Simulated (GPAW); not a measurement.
# BaMn2As2 (I4/mmm) in GPAW: reference runs

How does BaMn2As2 come out in PBEsol? The cell is run as given.

Everything below comes from runs of GPAW 26.7.0. Logs are shortened: lines on timing, memory, paths and dates and some standing lists are left out, and cuts for length are marked. The log counts tension as positive stress, the text compression.

## 1. Starting point

Symmetry: I4/mmm, No. 139, tetragonal system. The conventional cell has a = 4.264 Å, b = 4.264 Å, c = 13.381 Å, α = 90.00°, β = 90.00°, γ = 90.00°. Ba (site symmetry 4/mmm) is surrounded by 8 As at 3.54 Å and 8 Mn at 3.97 Å. Around As (site symmetry 4mm) lie 4 Mn at 2.61 Å. Mn (site symmetry -4m2) is surrounded by 4 As at 2.61 Å.

The cell is a database's computed one.

## 2. Single point, PBEsol, collinear spin, ferromagnetic start

The input, run.py:

```python
from ase import Atoms
from ase.dft.bandgap import bandgap
from ase.io import write
from ase.units import Bohr, GPa
from ase.parallel import parprint
from gpaw import GPAW, PW, setup_paths
from gpaw.elf import elf_from_dft_calculation

setup_paths.insert(0, '.')

atoms = Atoms(['Ba', 'As', 'As', 'Mn', 'Mn'],
              cell=[[-2.1318397545, 2.1318397545, 6.6904855244],
                    [2.1318397545, -2.1318397545, 6.6904855244],
                    [2.1318397545, 2.1318397545, -6.6904855244]],
              scaled_positions=[[0.0, 0.0, 0.0],
                                [0.36192328, 0.36192328, 0.0],
                                [0.63807672, 0.63807672, 0.0],
                                [0.25, 0.75, 0.5],
                                [0.75, 0.25, 0.5]],
              pbc=True)
atoms.set_initial_magnetic_moments([0.0, 0.0, 0.0, 4.0, 4.0])

calc = GPAW(mode=PW(600),
            xc='PBEsol',
            kpts={'size': (9, 9, 9), 'gamma': True},
            occupations={'name': 'fermi-dirac', 'width': 0.05},
            nbands=44,
            convergence={'density': 1e-05, 'energy': 1e-05},
            maxiter=150,
            txt='gpaw.txt')
atoms.calc = calc
energy = atoms.get_potential_energy()
forces = atoms.get_forces()
stress = atoms.get_stress()
calc.write('gs.gpw')
write('result.traj', atoms)
parprint(f'Energy: {energy:.6f} eV')
parprint('Forces (eV/A):')
parprint(forces.round(4))
parprint('Stress (GPa):', (stress / GPa).round(3))
parprint('Moments:', calc.get_magnetic_moments().round(3))
parprint('Fermi level:', round(calc.get_fermi_level(), 4), 'eV')
parprint(f'Gap: {bandgap(calc)[0]:.4f} eV, direct: {bandgap(calc, direct=True)[0]:.4f} eV')

# fields on the real-space grid
write('density.cube', atoms, data=calc.get_pseudo_density() * Bohr**3)
write('potential.cube', atoms, data=calc.get_electrostatic_potential())
write('spin.cube', atoms, data=(calc.get_pseudo_density(spin=0) - calc.get_pseudo_density(spin=1)) * Bohr**3)
write('elf.cube', atoms, data=elf_from_dft_calculation(calc).data)
```

Potentials or basis: PAW data sets generated in the run's folder for this functional, pw.

Launch:

```bash
$ gpaw-setup -f PBEsol As Ba Mn
$ OMP_NUM_THREADS=1 mpirun -n 4 gpaw python run.py
```

gpaw.txt:

```text
__  _  _
 | _ |_)|_||  |
 |__||  | ||/\| - 26.7.0

Input parameters:
  mode=PW(ecut=600.0),
  convergence={'density': 1e-05, 'energy': 1e-05},
  kpts=MonkhorstPack(size=(9, 9, 9), gamma=True),
  maxiter=150,
  nbands=44,
  occupations=Occupations(name='fermi-dirac', width=0.05),
  xc=XC(name='PBEsol')

Diagonalizing LCAO Hamiltonian
Converting LCAO to pw mode

       As

       AsMn
            Mn

       Ba

Atoms  # Å, Bohr magnetons
|   | symbol |         x |         y |        z |    initial magnetic moments |
|---|--------|-----------|-----------|----------|-----------------------------|
| 0 |     Ba |  0.000000 |  0.000000 | 0.000000 | ( 0.0000,  0.0000,  0.0000) |
| 1 |     As |  0.000000 | -0.000000 | 4.842885 | ( 0.0000,  0.0000,  0.0000) |
| 2 |     As | -0.000000 |  0.000000 | 8.538086 | ( 0.0000,  0.0000,  0.0000) |
| 3 |     Mn |  2.131840 |  0.000000 | 3.345243 | ( 0.0000,  0.0000,  4.0000) |
| 4 |     Mn | -0.000000 |  2.131840 | 3.345243 | ( 0.0000,  0.0000,  4.0000) |

Unit cell  # Å
| periodic |         x |         y |         z |  lengths |     angles |
|----------|-----------|-----------|-----------|----------|------------|
|      yes | -2.131840 |  2.131840 |  6.690486 | 7.338398 | 146.223639 |
|      yes |  2.131840 | -2.131840 |  6.690486 | 7.338398 | 146.223639 |
|      yes |  2.131840 |  2.131840 | -6.690486 | 7.338398 |  48.514703 |

Number of symmetries: 16
Symmetry operations  # r_c * U_cc + t_c -> r_c
|    | kind |            matrix            |
|----|------|------------------------------|
|  0 |  σ   |  1, 1, 1,  0, 0,-1,  0,-1, 0 |
|  1 |  C4  |  1, 1, 1,  0, 0,-1, -1, 0, 0 |
|  2 |  E   |  1, 0, 0,  0, 1, 0,  0, 0, 1 |
|  3 |  σ   |  1, 0, 0,  0, 1, 0, -1,-1,-1 |
|  4 |  σ   |  0, 1, 0,  1, 0, 0,  0, 0, 1 |
|  5 |  C2  |  0, 1, 0,  1, 0, 0, -1,-1,-1 |
|  6 |  C2  |  0, 0, 1, -1,-1,-1,  1, 0, 0 |
|  7 |  S4  |  0, 0, 1, -1,-1,-1,  0, 1, 0 |
|  8 |  C4  |  0, 0,-1,  1, 1, 1,  0,-1, 0 |
|  9 |  σ   |  0, 0,-1,  1, 1, 1, -1, 0, 0 |
| 10 |  σ   |  0,-1, 0, -1, 0, 0,  1, 1, 1 |
| 11 |  C2  |  0,-1, 0, -1, 0, 0,  0, 0,-1 |
| 12 |  C2  | -1, 0, 0,  0,-1, 0,  1, 1, 1 |
| 13 |  i   | -1, 0, 0,  0,-1, 0,  0, 0,-1 |
| 14 |  S4  | -1,-1,-1,  0, 0, 1,  1, 0, 0 |
| 15 |  C2  | -1,-1,-1,  0, 0, 1,  0, 1, 0 |

BZ-sampling:
  Number of BZ points: 729
  Number of IBZ points: 75

  Monkhorst-Pack size: [9, 9, 9]
  Monkhorst-Pack shift: [0, 0, 0]

K-points  # in reciprocal-cell coordinates
|     |                                coordinates |     weight |
|-----|--------------------------------------------|------------|
|   0 | (  0.00000000,   0.00000000,   0.00000000) | 0.00137174 |
|   1 | (  0.11111111,  -0.11111111,   0.00000000) | 0.00548697 |
|   2 | (  0.11111111,  -0.11111111,   0.11111111) | 0.00548697 |
|   3 | (  0.11111111,   0.00000000,   0.00000000) | 0.01097394 |
|   4 | (  0.11111111,   0.11111111,  -0.11111111) | 0.00274348 |
|   5 | (  0.22222222,  -0.22222222,   0.00000000) | 0.00548697 |
|   6 | (  0.22222222,  -0.22222222,   0.11111111) | 0.01097394 |
|   7 | (  0.22222222,  -0.22222222,   0.22222222) | 0.00548697 |
|   8 | (  0.22222222,  -0.11111111,   0.00000000) | 0.02194787 |
|   9 | (  0.22222222,  -0.11111111,   0.11111111) | 0.01097394 |
| ... |                                            |            |
|  74 | (  0.44444444,   0.44444444,   0.44444444) | 0.01097394 |

Plane wave coefficients: 4089
Cutoff: 600.0 eV

Spin-components: 2 (collinear spins)
Bands:           44
Projectors:      28
Spin-degeneracy: 1
Datatype:        complex128

Parallelization:
  kpt:    4
  domain: 1
  band:   1

Density:
  Valence electrons: 50.0
  Components: 2
  Grid points: [42 42 42]
  Charge: 0.0  # |e|

Potential:
  Grid points: [42 42 42]

species:
  Ba:
    name:    Barium
    Z:       56.0
    valence: 10
    core:    46
    charge:  0.0  # [|e|]
    compensation charges:
      type: gauss
      rc: 0.37  # [Å]
      lmax: 2
    cutoffs:
      filter: 2.06  # [Å]
      core: 2.33  # [Å]
    projectors
    | kind |    occ | energy [eV] | rcut [Å] |
    |------|--------|-------------|----------|
    |   5s |  2.000 |     -33.673 |    1.164 |
    |   6s |  2.000 |      -3.245 |    1.164 |
    |   5p |  6.000 |     -18.749 |    1.164 |
    |    p |        |       0.000 |    1.164 |
    |    d |        |       0.000 |    1.164 |
    |    d |        |      27.211 |    1.164 |

    Using partial waves for Ba as LCAO basis

  As:
    name:    Arsenic
    Z:       33.0
    valence: 5
    core:    28
    charge:  0.0  # [|e|]
    compensation charges:
      type: gauss
      rc: 0.33  # [Å]
      lmax: 2
    cutoffs:
      filter: 1.87  # [Å]
      core: 2.96  # [Å]
    projectors
    | kind |    occ | energy [eV] | rcut [Å] |
    |------|--------|-------------|----------|
    |   4s |  2.000 |     -14.495 |    1.058 |
    |   4p |  3.000 |      -5.197 |    1.058 |
    |    s |        |      12.716 |    1.058 |
    |    p |        |      22.014 |    1.058 |
    |    d |        |       0.000 |    1.058 |

    Using partial waves for As as LCAO basis

  Mn:
    name:    Manganese
    Z:       25.0
    valence: 15
    core:    10
    charge:  0.0  # [|e|]
    compensation charges:
      type: gauss
      rc: 0.38  # [Å]
      lmax: 2
    cutoffs:
      filter: 2.14  # [Å]
      core: 0.86  # [Å]
    projectors
    | kind |    occ | energy [eV] | rcut [Å] |
    |------|--------|-------------|----------|
    |   3s |  2.000 |     -85.624 |    1.275 |
    |   4s |  2.000 |      -5.124 |    1.275 |
    |   3p |  6.000 |     -54.486 |    1.281 |
    |   4p |  0.000 |      -1.348 |    1.281 |
    |   3d |  5.000 |      -6.794 |    1.138 |
    |    d |        |      20.417 |    1.138 |

    Using partial waves for Mn as LCAO basis

Reference energy: -407076.239543  # eV

eigensolver:
[... 26 lines left out ...]
convergence criteria:
- Maximum integral of absolute [dens]ity change: 1e-05 electrons / valence electron
- Maximum [total energy] change in last 3 cyles: 1e-05 eV / valence electron
- Maximum integral of absolute [eigenst]ate change: 4e-08 eV^2 / valence electron
maximum number of iterations: 150

SCF iterations
|iter     | |      energy | eigst |  dens |  magmom |
|---------|-|-------------|-------|-------|---------|
|iter:   1| |  -35.170397 | +0.29 |       |  +8.0313|
|iter:   2| |  -35.024207 | -1.45 | -1.15 |  +7.9955|
|iter:   3| |  -34.872663 | -2.46 | -1.25 |  +7.9329|
|iter:   4| |  -34.877542 | -2.59 | -1.39 |  +7.8585|
|iter:   5| |  -34.900822 | -3.24 | -1.66 |  +7.7953|
|iter:   6| |  -34.910364 | -3.38 | -1.94 |  +7.7168|
|iter:   7| |  -34.911373 | -4.62 | -2.47 |  +7.6983|
|iter:   8| |  -34.911703 | -5.16 | -2.79 |  +7.6879|
|iter:   9| |  -34.911775c| -5.56 | -3.16 |  +7.6804|
|iter:  10| |  -34.911784c| -6.91 | -3.74 |  +7.6776|
|iter:  11| |  -34.911781c| -7.85c| -4.19 |  +7.6772|
|iter:  12| |  -34.911780c| -8.11c| -4.73 |  +7.6770|
|iter:  13| |  -34.911780c| -8.47c| -5.09c|  +7.6768|

Converged in 13 steps
Energy contributions relative to reference atoms: (reference = -407076.239543)

Energy contributions:
  Kinetic:          19.379452
  Coulomb:         -16.073731
  Zero:              0.231547
  External:          0.000000
  Xc:              -38.429195
  Entropy:          -0.039705
  Spinorbit:         0.000000
  ----------------------------
  Free energy:     -34.931633
  Extrapolated:    -34.911780

dipole moment: (-27.009648, -27.009648, 3.932771)  # |e|*Ang

Total magnetic moment: (0.000000, 0.000000, 7.676773)

Local magnetic moments
|        x |        y |         z |
|----------|----------|-----------|
| 0.000000 | 0.000000 |  0.017350 |  # Ba   0
| 0.000000 | 0.000000 | -0.055344 |  # As   1
| 0.000000 | 0.000000 | -0.055344 |  # As   2
| 0.000000 | 0.000000 |  3.524661 |  # Mn   3
| 0.000000 | 0.000000 |  3.524661 |  # Mn   4

Fermi level: 6.708
Eigenvalues  # (at kpt = [0.000, 0.000, 0.000])
| band index |      eig [eV] | occ [0-1] |      eig [eV] | occ [0-1] |
|------------|---------------|-----------|---------------|-----------|
|          0 |       -74.016 |     1.000 |       -70.157 |     1.000 |
|        ... |               |           |               |           |
|         16 |         3.024 |     1.000 |         4.531 |     1.000 |
|         17 |         3.024 |     1.000 |         4.580 |     1.000 |
|         18 |         3.578 |     1.000 |         4.580 |     1.000 |
|         19 |         3.917 |     1.000 |         4.581 |     1.000 |
|         20 |         3.917 |     1.000 |         6.313 |     1.000 |
|         21 |         4.371 |     1.000 |         7.181 |     0.000 |
[... 8 lines left out ...]
|         30 |         7.996 |     0.000 |         9.406 |     0.000 |
|         31 |         8.127 |     0.000 |         9.406 |     0.000 |
|        ... |               |           |               |           |
|         43 |        15.183 |     0.000 |        15.588 |     0.000 |

No gap
No difference between direct/indirect transitions

Forces  # eV/Ang
|        x |        y |        z |
|----------|----------|----------|
|  0.00000 |  0.00000 |  0.00000 |  # Ba   0
|  0.00000 |  0.00000 | -0.80696 |  # As   1
| -0.00000 | -0.00000 |  0.80696 |  # As   2
| -0.00000 | -0.00000 |  0.00000 |  # Mn   3
|  0.00000 |  0.00000 |  0.00000 |  # Mn   4

Stress tensor  # eV/Ang^3
|         x |        y |         z |
|-----------|----------|-----------|
|  0.041370 | 0.000000 | -0.000000 |
|  0.000000 | 0.041370 |  0.000000 |
| -0.000000 | 0.000000 |  0.045005 |

# Writing to gs.gpw (mode='')
```

Wall time 6.1 min (4 MPI ranks of Arm Neoverse V1, shared host); peak memory 0.49 GiB.

What came out:

```yaml
Free_energy: -34.9316 eV
Pressure: -6.8 GPa
Largest_force: 0.807 eV/Å
Band_gap_on_the_k_mesh: none (metal or under the smearing width)
Net_moment: 7.68 μB per cell
Site_moments: Ba +0.02; As -0.06; Mn +3.52 μB
```

Forces in eV/Å, atoms in the order of the input:
```
Ba   0.000  0.000  0.000
As   0.000  0.000 -0.807
As   0.000  0.000  0.807
Mn   0.000  0.000  0.000
Mn   0.000  0.000  0.000
```

Caveat: only a ferromagnetic start was run, and an antiferromagnetic order may lie lower in energy; the program warned that so skewed a cell can give wrong results.
